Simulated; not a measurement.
**CoB2W2: which magnetic state is lowest?**

All numbers below come from an electronic-structure code, DFT r2SCAN, scalar-relativistic, plane waves, PAW.

```
CELL_PARAMETERS angstrom
-1.58850 2.28200 3.53750
1.58850 -2.28200 3.53750
1.58850 2.28200 -3.53750
ATOMIC_POSITIONS crystal
Co 0.00000 0.00000 0.00000
B 0.70000 0.50000 0.20000
B 0.30000 0.50000 0.80000
W 0.29500 0.79500 0.50000
W 0.70500 0.20500 0.50000
```

* plane-wave cutoff: 500 eV
* Γ-centred k-mesh: 14×14×14
* occupation rule: Gaussian smearing, 0.1 eV
* list of starting moments (μB, in atom order): 4.5 0 0 0 0
* check for lower electronic states after the SCF: off

All runs keep this geometry, which isn't relaxed for the lowest state (largest force there 0.655 eV/Å, pressure -3.5 GPa); relaxing each order can shift differences of a few meV. Site moments are spin moments in atom-centred spheres that scale with the neighbour distance. The states are those that the runs reached from these starts; a lower one can exist. No antiferromagnetic start is among these.

**Question.** Starts tried: no spin; large parallel starting moments. Which state comes out lowest, and what are the moments?

**Answer.** All starts lose their moments; the cell is non-magnetic at this level.

| start | ends | energy above lowest (meV/atom) | site moments (μB) | gap on mesh (eV) | P (GPa) |
| --- | --- | --- | --- | --- | --- |
| no spin | non-magnetic | 0.00 | none over 0.05 | metal | -3.5 |
| large parallel starting moments | non-magnetic | 0.00 | none over 0.05 | metal | -3.5 |

Cost: 2 runs of about 8.8 core-minutes in all, on AMD EPYC 7B13 (Zen 3) (shared hosts).